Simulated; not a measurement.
A relaxed cell of Mo2SeS3 is given with its symmetry left out. It was relaxed at this level from a Materials Project cell.

Theory: DFT PBE, scalar-relativistic, plane waves, PAW. Cutoff 420 eV, Γ-centred mesh, Gaussian smearing, no spin polarisation.

```yaml
crystal:
  lattice:
    - [3.21782, 0.00000, 0.00000]
    - [-1.60891, 2.78671, 0.00000]
    - [0.00000, 0.00000, 14.78543]
  atoms:
    - { symbol: Mo, position: [0.33333, 0.66667, 0.74768] }
    - { symbol: Mo, position: [0.00000, 0.00000, 0.25635] }
    - { symbol: Se, position: [0.33333, 0.66667, 0.14025] }
    - { symbol: S, position: [0.00000, 0.00000, 0.85260] }
    - { symbol: S, position: [0.00000, 0.00000, 0.64269] }
    - { symbol: S, position: [0.33333, 0.66667, 0.36042] }
```

Formation energies are uncorrected and refer to the elements' standard structures at the same level.

Problem. What space group does it have?

Solution. P3m1 (No. 156). Conventional cell: a = 3.218 Å, c = 14.785 Å. Mo on its first site is surrounded by 6 S at 2.42 Å; around Mo on its second site lie 3 S at 2.41 Å and 3 Se at 2.53 Å; around Se lie 3 Mo at 2.53 Å; S on its first site is surrounded by 3 Mo at 2.42 Å; 2 more sites not described.

Problem. How far does it lie from the elements in energy?

Solution. −0.833 eV/atom. It lies below the elements, which doesn't yet make it stable against other compounds or structures.

Problem. Is it a metal?

Solution. No, the gap on the 12×12×2 mesh is 1.12 eV.

The last run used a 12×12×2 mesh (in the run's order of axes) for its 6-atom cell and Gaussian smearing of 0.02 eV. Weakly bound directions are ill-defined at this level, which has no dispersion term. Kohn–Sham gaps at this level usually fall short of measured ones. The reference forms of S and Se are held partly by dispersion forces, which this level lacks. Symmetry constrained the relaxation, so the result can be a saddle point.

Wall-clock times with 6 atoms in the input, where recorded: PBE single point, 40 s; PBE cell relaxation (2 runs), 86 s to 7.7 min each. They ran on one thread of Arm Neoverse N1. Launch command: `dft run input.yaml --threads 1 --pin off --max-ram 2560MiB --backend cpu --events-out ev --progress --plain --runs-dir out`. Each time covers all that its run computed. The hosts were shared, and the program was a development build.
